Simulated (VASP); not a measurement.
The system is MgAl2C2.

```
Al Mg C
1.0
     3.37700    0.00000    0.00000
    -1.68850    2.92457    0.00000
     0.00000    0.00000    5.81700
Al Mg C
2 1 2
Direct
  0.66667 0.33333 0.62270
  0.33333 0.66667 0.37730
  0.00000 0.00000 0.00000
  0.66667 0.33333 0.26540
  0.33333 0.66667 0.73460
```

```yaml
Program: VASP 6.6.1
Task: relaxation of cell and atoms
Functional: PBE
Dispersion: D3
Potentials_or_basis: VASP PAW PBE potentials, release 64 (Al, Mg, C_s)
Cutoff: 480 eV
k_mesh: 9 × 9 × 5
Occupations: tetrahedron
Spin: no spin polarisation
```

At the start: pressure -0.5 GPa; volume 11.49 Å³/atom.

Q: How do energy, volume and symmetry change on relaxing?

A: Over 8 steps the energy falls by 97.2 meV/atom and the volume is 11.29 Å³/atom (-1.8 %); space group P-3m1 (No. 164, to 0.05 Å).

The path:
```
step  energy change (eV)  largest force (eV/Å)  pressure (GPa)  volume (Å³)
   1              0.0000                3.0365           -0.47        57.45
   2             -0.4776                0.1741           -1.40        57.17
   3             -0.4780                0.2044           -1.37        57.16
   4             -0.4840                0.1592            0.63        56.35
   5             -0.4840                0.1612            0.54        56.38
   6             -0.4861                0.0169            0.02        56.46
   7             -0.4861                0.0148           -0.06        56.47
   8             -0.4862                0.0023           -0.02        56.44
```

Final structure:
```
CELL_PARAMETERS angstrom
3.36874 0.00000 0.00000
-1.68437 2.91741 0.00000
0.00000 0.00000 5.74243
ATOMIC_POSITIONS crystal
Al 0.66667 0.33333 0.64995
Al 0.33333 0.66667 0.35005
Mg 0.00000 0.00000 0.00000
C 0.66667 0.33333 0.26835
C 0.33333 0.66667 0.73165
```

Time and hardware: the PBE+D3 cell relaxation behind this (5 atoms in its input) took 48 s of wall time on one MPI rank of Intel Xeon 6975P-C (Granite Rapids). Launch command: `mpirun -np 1 vasp_std > vasp.out`. The host was shared with other jobs, which can slow a run.
